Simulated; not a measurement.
# Vibrational response of NbN at 15 GPa

All numbers below come from DFT PBE, scalar-relativistic, plane waves, PAW. Settings: 420 eV plane-wave cutoff, Γ-centred 18×18×8 mesh, Fermi-Dirac smearing of 0.15 eV. No spin polarisation. Phonons by linear response, acoustic sum rule imposed.

The cell, relaxed at 15 GPa:
```yaml
crystal:
  lattice:
    - [2.94197, 0.00000, 0.00000]
    - [-1.47099, 2.54782, 0.00000]
    - [0.00000, 0.00000, 5.48588]
  atoms:
    - { symbol: Nb, position: [0.33333, 0.66667, 0.25000] }
    - { symbol: Nb, position: [0.66667, 0.33333, 0.75000] }
    - { symbol: N, position: [0.00000, 0.00000, 0.00000] }
    - { symbol: N, position: [0.00000, 0.00000, 0.50000] }
```

In a metal, frequencies and elastic constants depend on the k mesh and the smearing, soft modes and shear constants most. Other phases may be more stable at this pressure.

(1) Is this structure stable against zone-centre distortions?

(2) List the optical modes at Γ (i marks imaginary ones).

## Answers

(1) Yes, at Γ: no optical mode is imaginary. Strains and other wave vectors aren't tested by this run.

(2)
| frequency (cm⁻¹) | degeneracy |
| --- | --- |
| 185 | 2 |
| 352 | 1 |
| 478 | 2 |
| 506 | 2 |
| 655 | 1 |
| 682 | 1 |

This form isn't the usual stable structure of the compound at low pressure.

Cost: 1 run of about 3.7 core-minutes, on Intel Xeon Platinum 8488C (Sapphire Rapids) (shared hosts).